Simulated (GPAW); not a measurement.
Runs of GPAW 26.7.0 on Ge. Symmetry: Cmcm, No. 63, orthorhombic system. The conventional cell has a = 2.976 Å, b = 5.189 Å, c = 4.728 Å, α = 90.00°, β = 90.00°, γ = 90.00°. Around Ge (site symmetry m2m) lie 12 Ge at 2.92 to 2.99 Å. This isn't the form of Ge at room conditions, which is diamond.

| task | level | potentials or basis | spin | cell | smearing | optimizer | fmax | max steps | convergence | eigensolver | gap on the mesh (eV) | pressure (GPa) | V0 of scaled cells (Å³/atom) | relaxed volume (Å³/atom) | B0 (GPa) | largest force (eV/Å) |
| --- | --- | --- | --- | --- | --- | --- | --- | --- | --- | --- | --- | --- | --- | --- | --- | --- |
| relaxation of cell and atoms | PBEsol+D4 | PAW data sets generated in the run's folder for this functional, pw | off | relaxed | fermi-dirac 0.05 eV | BFGS | 0.02 eV/Å | 60 | density=1e-05 forces=0.0001 | - | none | -0.1 | - | 17.82 | - | 0.01 |
| relaxation of cell and atoms | PBEsol+D3(BJ)+ATM | PAW data sets generated in the run's folder for this functional, pw | off | relaxed | fermi-dirac 0.05 eV | BFGS | 0.02 eV/Å | 60 | density=1e-05 forces=0.0001 | - | none | 0.0 | - | 17.61 | - | 0.02 |
| equation of state | LDA | the program's PAW data sets (release 1.2.1) made for this functional, pw | off | as given | fermi-dirac 0.05 eV | - | - | - | - | - | - | - | (c) | - | 82 | - |
| equation of state | PBEsol | PAW data sets generated in the run's folder for this functional, pw | off | as given | fermi-dirac 0.05 eV | - | - | - | - | - | - | - | 18.31 | - | (a) | - |
| relaxation of cell and atoms | PBEsol+D3 | PAW data sets generated in the run's folder for this functional, pw | off | relaxed | fermi-dirac 0.05 eV | BFGS | 0.02 eV/Å | 60 | density=1e-05 forces=0.0001 | - | none | -0.2 | - | 17.92 | - | 0.01 |
| relaxation of cell and atoms | PBEsol | PAW data sets generated in the run's folder for this functional, pw | off | relaxed | fermi-dirac 0.05 eV | BFGS | 0.02 eV/Å | 60 | density=1e-05 forces=0.0001 | - | none | 0.0 | - | 18.24 | - | 0.01 |
| single point | BLYP | PAW data sets generated in the run's folder for this functional, pw | collinear, ferrimagnetic start | as given | fermi-dirac 0.05 eV | - | - | - | - | davidson | none | 11.1 | - | - | - | - |
| single point | PBEsol | PAW data sets generated in the run's folder for this functional, pw | off | as given | gaussian 0.02 eV | - | - | - | - | - | none | (b) | - | - | - | 0.01 |

Alike in all rows: k mesh 10 × 10 × 6; cutoff (eV) 600.

Q: Fill in the values left out.

A: (a) 78; (b) 0.2; (c) 17.92.

Caveats: the real-space grid changes only in steps as the cell moves (some runs); pairwise dispersion overbinds metals, which lowers pressure and volume (some runs); the cell was scaled at fixed shape and fractional positions, which overstates the stiffness of a crystal with free parameters, most of all of layers and chains (some runs).

A k mesh can miss the band edges, and the runs leave out spin-orbit coupling on Ge.

A gap of «none» marks a metal or a gap under the smearing width.

Not every run made on this cell is shown here.

Cost: 8 timed runs behind this (inputs of 2 atoms) took 37 s to 5.6 min of wall time each (median 3.7 min), on one thread of Arm Neoverse V1 or Intel Xeon 6975P-C (Granite Rapids). Among them: PBEsol single point, 37 s; BLYP single point, 84 s; LDA equation of state, 2.1 min; PBEsol cell relaxation, 4.9 min; PBEsol+D3 cell relaxation, 5.3 min; PBEsol+D4 cell relaxation, 5.6 min. This isn't a like-for-like benchmark. The hosts were shared, so the times are rough.
